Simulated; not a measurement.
## Will it converge? BeF₂

System: BeF₂, an experimental structure (space group P3_121); the cell holds 9 atoms. Source: COD entry 4324085, which need not be the ambient phase.

```
CELL_PARAMETERS angstrom
4.73900 0.00000 0.00000
-2.36950 4.10409 0.00000
0.00000 0.00000 5.18750
ATOMIC_POSITIONS crystal
F 0.41640 0.26710 0.21312
F 0.73290 0.14930 0.54645
F 0.85070 0.58360 0.87979
F 0.26710 0.41640 0.78688
F 0.14930 0.73290 0.45355
F 0.58360 0.85070 0.12021
Be 0.47000 0.00000 0.33333
Be 0.00000 0.47000 0.66667
Be 0.53000 0.53000 0.00000
```

Atoms are numbered from 1 in the order listed.

Theory: DFT, PBE, PAW, plane waves, scalar-relativistic.

```json
{"Plane-wave cutoff": "420 eV", "k-point mesh": "5×5×4 (Γ-centred)", "Occupations": "Fermi–Dirac smearing, 0.03 eV", "Valence electrons": "48", "Spin": "off"}
```

The starting density is a sum of atomic densities corrected by a trained network, so it is already close to self-consistency.

Gaps of semilocal functionals run low against measured ones.

Default run: converged in 6 iterations, with a gap of 8.52 eV on the k-mesh. The search for lower states is off, and runs that name a mixer don't switch to direct minimisation.

(1) Change to Fermi–Dirac width 0.0005 eV, no switch to direct minimisation (limit 60 iterations). Does it converge, and to what?

(2) Change to Anderson, β 1.0, history 8, no preconditioner (limit 60 iterations). Does it converge, and to what?

(3) What happens with direct minimisation (limit 150 iterations)?

(4) Rank these settings by the iterations they needed, fewest first.
A. linear mixing, β 0.5, no preconditioner
B. direct minimisation
C. 1 band beyond the filled ones
D. linear mixing, β 0.2, no preconditioner
E. linear mixing, β 0.2, Kerker

Results:

(1) Converged in 6 iterations: free energy unchanged, zero-width estimate unchanged.

(2) Converged in 5 iterations: the same free energy.

(3) Converged in 4 iterations: the same free energy.

(4) B (4), C (6), A (8), D (21), E (34).

Cost: 8 timed runs behind this (inputs of 9 atoms) took 2 to 6 s of wall time each (median 2.9 s), on 2 threads of Arm Neoverse V1. Launch command: `dft run input.yaml --threads 2 --pin off --max-ram 5120MiB --backend cpu --events-out ev --progress --plain --runs-dir out`. The hosts were shared, so the times are rough. The program was a development build.
